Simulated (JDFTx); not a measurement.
# NbC (Niobocarbide) (Fm-3m) in JDFTx: a series of runs

Aim: see how the results for NbC (Niobocarbide) move with the level of theory and the settings. Levels: PBE, LDA. Tasks: single point.

Program: JDFTx 1.7.0 (patched build). These are calculated values, not measurements. Logs are shortened: lines on timing, memory, paths and dates and some standing lists are left out, and cuts for length are marked. The log counts tension as positive stress, the text compression.

## Step 1: The structure

It takes space group Fm-3m (No. 225, cubic). Conventional cell: a = 4.469 Å, b = 4.469 Å, c = 4.469 Å, α = 90.00°, β = 90.00°, γ = 90.00°. Nb (site symmetry m-3m) is surrounded by 6 C at 2.23 Å. Around C (site symmetry m-3m) lie 6 Nb at 2.23 Å.

## Step 2: Single point, PBE

NbC.in

```
lattice \
    0.0000000000     2.2345500000     2.2345500000 \
    2.2345500000     0.0000000000     2.2345500000 \
    2.2345500000     2.2345500000     0.0000000000
latt-scale 1.889726124626 1.889726124626 1.889726124626
coords-type Lattice
ion Nb     0.0000000000     0.0000000000     0.0000000000 1
ion C      0.5000000000     0.5000000000     0.5000000000 1

ion-species pseudo/Nb.upf
ion-species pseudo/C.upf
elec-cutoff 41 328
elec-ex-corr gga-PBE
kpoint-folding 10 10 10
elec-smearing Fermi 0.0018374661
elec-n-bands 14
electronic-SCF nIterations 100 energyDiffThreshold 1e-09
electronic-minimize nIterations 30 energyDiffThreshold 1e-7
converge-empty-states yes
forces-output-coords Cartesian

dump-name run.$VAR
dump End Ecomponents EigStats BandEigs Kpoints Forces Stress ElecDensity
```

Potentials or basis: PseudoDojo-SR-PBE-0.5-standard with smoothed tails.

Run with:

```console
$ jdftx -c 1 -i NbC.in -o NbC.out
```

Log:

```text
*************** JDFTx 1.7.0 (patched build) ***************

Input parsed successfully to the following command list (including defaults):
[... the input with its defaults ...]

---------- Setting up symmetries ----------

Found 48 point-group symmetries of the bravais lattice
Found 48 space-group symmetries with basis
Applied RMS atom displacement 0 bohrs to make symmetries exact.

---------- Initializing the Grid ----------
R =
[            0      4.22269      4.22269  ]
[      4.22269            0      4.22269  ]
[      4.22269      4.22269            0  ]
unit cell volume = 150.59
G =
[  -0.743979   0.743979   0.743979  ]
[   0.743979  -0.743979   0.743979  ]
[   0.743979   0.743979  -0.743979  ]
Minimum fftbox size, Smin = [  52  52  52  ]
Chosen fftbox size, S = [  54  54  54  ]

---------- Initializing tighter grid for wavefunction operations ----------
R =
[            0      4.22269      4.22269  ]
[      4.22269            0      4.22269  ]
[      4.22269      4.22269            0  ]
unit cell volume = 150.59
G =
[  -0.743979   0.743979   0.743979  ]
[   0.743979  -0.743979   0.743979  ]
[   0.743979   0.743979  -0.743979  ]
Minimum fftbox size, Smin = [  36  36  36  ]
Chosen fftbox size, S = [  36  36  36  ]

---------- Exchange Correlation functional ----------
Initalized PBE GGA exchange.
Initalized PBE GGA correlation.

---------- Setting up pseudopotentials ----------
Width of ionic core gaussian charges (only for fluid interactions / plotting) set to 0

Reading pseudopotential file 'pseudo/Nb.upf':
  'Nb' pseudopotential, 'PBE' functional
  Generated using ONCVPSP code by D. R. Hamann
  13 valence electrons, 4 orbitals, 6 projectors, 1001 radial grid points, with lMax = 2
    4S    l: 0   occupation:  2.0   eigenvalue: -2.145937
    4P    l: 1   occupation:  6.0   eigenvalue: -1.268628
    4D    l: 2   occupation:  4.0   eigenvalue: -0.111731
    5S    l: 0   occupation:  1.0   eigenvalue: -0.146340
  Core radius for overlap checks: 1.37 bohrs.

Reading pseudopotential file 'pseudo/C.upf':
  'C' pseudopotential, 'PBE' functional
  Generated using ONCVPSP code by D. R. Hamann
  4 valence electrons, 2 orbitals, 4 projectors, 1001 radial grid points, with lMax = 1
    2S    l: 0   occupation:  2.0   eigenvalue: -0.505335
    2P    l: 1   occupation:  2.0   eigenvalue: -0.194238
  Core radius for overlap checks: 1.21 bohrs.

Initialized 2 species with 2 total atoms.

Folded 1 k-points by 10x10x10 to 1000 k-points.

---------- Setting up k-points, bands, fillings ----------
Reduced to 47 k-points under symmetry.
Computing the number of bands and number of electrons
Calculating initial fillings.
nElectrons:  17.000000   nBands: 14   nStates: 47

----- Setting up reduced wavefunction bases (one per k-point) -----
average nbasis = 1887.957 , ideal nbasis = 1888.281

---------- Setting up ewald sum ----------
Optimum gaussian width for ewald sums = 1.917872 bohr.
Real space sum over 1331 unit cells with max indices [  5  5  5  ]
Reciprocal space sum over 2197 terms with max indices [  6  6  6  ]

---------- Allocating electronic variables ----------
Initializing wave functions:  linear combination of atomic orbitals
Nb pseudo-atom occupations:   s ( 2 2 )  p ( 6 )  d ( 3 )
C pseudo-atom occupations:   s ( 2 )  p ( 2 )
	FillingsUpdate:  mu: +0.686811248  nElectrons: 17.000000
LCAOMinimize: Iter:   0  F: -63.0783026741099562  |grad|_K:  7.535e-03  alpha:  1.000e+00
	FillingsUpdate:  mu: +0.713837655  nElectrons: 17.000000
LCAOMinimize: Iter:   1  F: -63.1679924479899668  |grad|_K:  2.815e-04  alpha:  2.703e-01  linmin: -3.479e-01  cgtest:  7.662e-01
LCAOMinimize: Encountered beta<0, resetting CG.
[... 6 lines of inner loops ...]
	FillingsUpdate:  mu: +0.712510118  nElectrons: 17.000000
LCAOMinimize: Iter:   5  F: -63.1682627357714495  |grad|_K:  2.001e-07  alpha:  5.050e-01  linmin: -1.350e-03  cgtest:  2.836e-01
LCAOMinimize: Encountered beta<0, resetting CG.
LCAOMinimize: Converged (|Delta F|<1.000000e-06 for 2 iters).

-------- Electronic minimization -----------
Will mix electronic density at each iteration.
	FillingsUpdate:  mu: +0.712510118  nElectrons: 17.000000
	FillingsUpdate:  mu: +0.700025935  nElectrons: 17.000000
SCF: Cycle:  0   F: -63.216001583262887   dF: -4.774e-02   |Residual|: 4.485e-02   |deigs|: 3.462e-02
	FillingsUpdate:  mu: +0.697117974  nElectrons: 17.000000
SCF: Cycle:  1   F: -63.217038228382968   dF: -1.037e-03   |Residual|: 2.151e-02   |deigs|: 8.763e-03
	FillingsUpdate:  mu: +0.695746748  nElectrons: 17.000000
SCF: Cycle:  2   F: -63.217147167404931   dF: -1.089e-04   |Residual|: 8.914e-03   |deigs|: 4.382e-03
	FillingsUpdate:  mu: +0.695024056  nElectrons: 17.000000
SCF: Cycle:  3   F: -63.217172713442544   dF: -2.555e-05   |Residual|: 1.606e-03   |deigs|: 1.133e-03
	FillingsUpdate:  mu: +0.695361598  nElectrons: 17.000000
SCF: Cycle:  4   F: -63.217173630150398   dF: -9.167e-07   |Residual|: 9.613e-04   |deigs|: 4.938e-04
	FillingsUpdate:  mu: +0.695246470  nElectrons: 17.000000
SCF: Cycle:  5   F: -63.217174087536073   dF: -4.574e-07   |Residual|: 1.415e-04   |deigs|: 1.767e-04
	FillingsUpdate:  mu: +0.695224434  nElectrons: 17.000000
SCF: Cycle:  6   F: -63.217174108070061   dF: -2.053e-08   |Residual|: 8.791e-05   |deigs|: 5.361e-05
	FillingsUpdate:  mu: +0.695235259  nElectrons: 17.000000
SCF: Cycle:  7   F: -63.217174113536750   dF: -5.467e-09   |Residual|: 1.466e-05   |deigs|: 3.222e-05
	FillingsUpdate:  mu: +0.695235759  nElectrons: 17.000000
SCF: Cycle:  8   F: -63.217174114173382   dF: -6.366e-10   |Residual|: 7.649e-06   |deigs|: 2.294e-05
	FillingsUpdate:  mu: +0.695236722  nElectrons: 17.000000
SCF: Cycle:  9   F: -63.217174114362521   dF: -1.891e-10   |Residual|: 2.943e-06   |deigs|: 2.823e-05
SCF: Converged (|Delta E|<1.000000e-09 for 2 iters).

Setting wave functions to eigenvectors of Hamiltonian
Converging empty states (this may take a while): |deigs|: 2.628e-04

# Stress tensor in Cartesian coordinates [Eh/a0^3]:
[ -0.000113709            0            0  ]
[            0 -0.000113709            0  ]
[            0            0 -0.000113709  ]

# Ionic positions in lattice coordinates:
ion Nb   0.000000000000000   0.000000000000000   0.000000000000000 1
ion C   0.500000000000000   0.500000000000000   0.500000000000000 1

# Forces in Cartesian coordinates:
force Nb   0.000000000000000   0.000000000000000  -0.000000000000000 1
force C  -0.000000000000000   0.000000000000000  -0.000000000000000 1

# Energy components:
   Eewald =      -56.9265249353709351
       EH =        7.3513969484832282
     Eloc =      -33.2932795991929140
      Enl =        7.6031267076616702
      Exc =      -15.2215186516497472
 Exc_core =        5.1331183029693541
       KE =       22.1366114176512880
-------------------------------------
     Etot =      -63.2170698094480557
       TS =        0.0001043049144633
-------------------------------------
        F =      -63.2171741143625212

IonicMinimize: Iter:   0  F: -63.217174114362521  |grad|_K:        nan
IonicMinimize: None of the convergence criteria satisfied after 0 iterations.

#--- Lowdin population analysis ---
# oxidation-state Nb +0.693
# oxidation-state C -0.650

Dumping 'run.eigStats' ...
	eMin: -1.351165 at state 0 ( [ +0.000000 +0.000000 +0.000000 ] spin 0 )
	HOMO: +0.691211 at state 41 ( [ +0.100000 +0.400000 -0.400000 ] spin 0 )
	mu  : +0.695236
	LUMO: +0.701265 at state 21 ( [ +0.000000 +0.200000 -0.200000 ] spin 0 )
	eMax: +1.155524 at state 46 ( [ +0.200000 +0.500000 -0.300000 ] spin 0 )
	HOMO-LUMO gap: +0.010054
	Optical gap  : +0.021107 at state 0 ( [ +0.000000 +0.000000 +0.000000 ] spin 0 )
Done!
[note: the HOMO, LUMO and gaps printed at the end count levels as full or empty at half filling, so they show a gap where a level is partly filled]
```

It took 42 s on 1 thread of Arm Neoverse V2, shared host; peak memory 0.1 GiB.

What came out:

| Quantity | Value |
| --- | --- |
| Free energy | -1720.2269 eV |
| Pressure | 3.3 GPa |
| Band gap on the k mesh | none (metal or under the smearing width) |
| Loewdin charges | Nb +0.69; C -0.65 e |

Levels at points of the mesh, in eV from the Fermi level:
```
           k point  band 6  band 7  band 8  band 9  band 10  band 11  band 12
(0.00, 0.00, 0.00)   -1.25   -1.25   -1.25   -0.15    -0.15    -0.15     0.42
(0.00, 0.00, 0.50)   -7.50   -5.07   -5.07    2.19     2.19     3.63     5.89
(0.00, 0.50, 0.50)   -4.11   -3.79   -1.25   -1.25     2.06     3.29     3.29
```

## Step 3: Single point, LDA

Changes to NbC.in since step 2:

```diff
@@ -12,3 +12,3 @@
 elec-cutoff 41 328
-elec-ex-corr gga-PBE
+elec-ex-corr lda-PW
 kpoint-folding 10 10 10
@@ -22,2 +22,2 @@
 dump-name run.$VAR
-dump End Ecomponents EigStats BandEigs Kpoints Forces Stress ElecDensity
+dump End Ecomponents EigStats BandEigs Kpoints Forces Stress ElecDensity Dtot KEdensity
```

Potentials or basis: PseudoDojo-SR-LDA-0.4.1-standard with smoothed tails.

Run with:

```console
$ jdftx -c 1 -i NbC.in -o NbC.out
```

It took 43 s on 1 thread of Arm Neoverse V2, shared host; peak memory 0.1 GiB.

The run converged. Its results:

* Free energy: -1725.4624 eV
* Pressure: -8.7 GPa
* Band gap on the k mesh: none (metal or under the smearing width)
* Loewdin charges: Nb +0.67; C -0.63 e

Levels at points of the mesh, in eV from the Fermi level:
```csv
k point,band 7,band 8,band 9,band 10,band 11,band 12
"(0.00, 0.00, 0.00)",-1.27,-1.27,-0.13,-0.13,-0.13,0.42
"(0.00, 0.00, 0.50)",-5.06,-5.06,2.19,2.19,3.61,5.93
"(0.00, 0.50, 0.50)",-3.75,-1.22,-1.22,2.07,3.29,3.29
```
